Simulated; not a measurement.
A plane-wave DFT run (scalar-relativistic PAW potentials unless the input names others): input and command.

```yaml
crystal:
  lattice:
    - [4.4883476412, 0.0, 0.0]
    - [0.0, 4.4883476412, 0.0]
    - [0.0, 0.0, 4.4883476412]
  atoms:
    - { symbol: Cs, position: [0.0, 0.0, 0.0] }
    - { symbol: I, position: [0.5, 0.5, 0.5] }
basis:
  ecutwfc: 420
kpoints:
  mp_grid: { grid: [6, 6, 6] }
hamiltonian:
  xc: pbe
scf:
  occupations: { method: gaussian, width: 0.02 }
  max_iter: 3
output:
  forces: true
  eigenvalues: true
  stress: true
```

```bash
dft run input.yaml --threads 1 --pin off --max-ram 1331MiB --backend cpu --events-out ev --progress --plain --runs-dir out
```

Abridged log:
```
Basis set: ecut = 420 eV, 1791 PW (Γ), exchange–correlation on 64×64×64 points (8 copies of the dense FFT grid, shifted against one another)
Bands: 17, of which v1, the nominal top of the filled ones, is band 13 counted from 1 (12 counted from 0)
Symmetry: 48 space group operations
k-points: 20 of 216
SCF iter   1: F=—  HF=-13186.704428 eV  |F-HF|=—  |Δ(HF+E_count)|=         —  Δρ=4.00e-4  dr2=1.10e-4  ethr=1.77e-3  ⟨swp⟩=5.5  Hψ=4109  notcnv=0
SCF iter   2: F=—  HF=-13186.704832 eV  |F-HF|=—  |Δ(HF+E_count)|=   4.04e-4  Δρ=2.48e-4  dr2=4.73e-5  ethr=4.24e-7  ⟨swp⟩=3.0  Hψ=1305  notcnv=0
SCF iter   3: F=—  HF=-13186.705086 eV  |F-HF|=—  |Δ(HF+E_count)|=   2.54e-4  Δρ=3.07e-5  dr2=5.40e-7  ethr=1.82e-7  ⟨swp⟩=3.0  Hψ=1362  notcnv=0
```

What is wrong with this input?

The fault is too few SCF iterations (scf.max_iter: not typed → 3, the first being the value of the sound run). Setting it back cures it. The log, from which this was withheld above, says: «Error: did not converge after 3 iterations: dr2 = 5.40e-7 (threshold 1.00e-7), under the density mixer `msr1`, which `scf.mixing.algorithm: auto` chose by the deck's other keys (type `scf.mixing.algorithm: msr1` to keep it); raise `scf.max_iter`, which need not help a stalled SCF, or adjust the mixing (`scf.mixing`) or, under a smearing, its width (`scf.occupations.width` …» The run stopped without converging. A reference run from the same start on usual settings converged with pressure 1.55 GPa, largest force 0.000 eV/Å, gap on the mesh 4.07 eV.

Of two timed runs behind this (inputs of 2 atoms; 1 unconverged or failed), the shorter lasted 4.9 s of wall time and the longer 9.2 s, on one thread (processor not recorded). The program was a development build.
